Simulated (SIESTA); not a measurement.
The system is BeSe.

```
Se Be
1.0
     3.58503    0.00000    0.00000
     1.79252    3.10473    0.00000
     1.79252    1.03491    2.92717
Se Be
1 1
Direct
  0.75000 0.75000 0.75000
  0.00000 0.00000 0.00000
```

Base run:

```yaml
Program: SIESTA 5.4.2
Functional: PBE
Potentials_or_basis: PseudoDojo 0.4 stringent (PBE files)
Basis: DZP (energy shift 0.003 Ry; two zetas on semicore shells)
Grid_cutoff: 800 Ry
Energy_shift: 0.003 Ry
k_mesh: 9 × 9 × 9
Occupations: fermi-dirac, width 0.05 eV
Spin: no spin polarisation
```

Its results: band gap on the k mesh 3.53 eV, indirect (least direct gap 5.32 eV); pressure 6.3 GPa.

**Question.** After a change of settings the same cell gave: band gap on the k mesh 2.92 eV, indirect (least direct gap 5.20 eV); pressure 8.0 GPa. Which change was it?
A. potentials or basis from PseudoDojo 0.4 stringent (PBE files) to PseudoDojo 0.5 standard (PBE files); valence electrons from 28 to 20
B. potentials or basis from PseudoDojo 0.4 stringent (PBE files) to PseudoDojo 0.4 standard (PBE files); valence electrons from 28 to 20
C. potentials or basis from PseudoDojo 0.4 stringent (PBE files) to SPMS 1.0 (PBE files) or PseudoDojo by element; valence electrons from 28 to 20
D. potentials or basis from PseudoDojo 0.4 stringent (PBE files) to the unnamed code (PBE files); valence electrons from 28 to 20

**Answer.** D.

Caveats: the basis of atomic orbitals isn't converged, which shifts pressures, moduli and gaps; short orbitals over semicore shells can move pressures by several GPa (some runs); the valence orbitals were made in a potential fitted to the semicore shell under them, which widens gaps by tenths of an eV or more (some runs).

Timing: 6 timed runs behind this (PBE band structure; inputs of 2 atoms) took 41 to 69 s of wall time each (median 56 s), on one thread of Intel Xeon Platinum 8375C (Ice Lake). Launch command of the longest: `siesta < BeSe.fdf > BeSe.out 2>&1`. The hosts were shared with other jobs, which can slow a run.
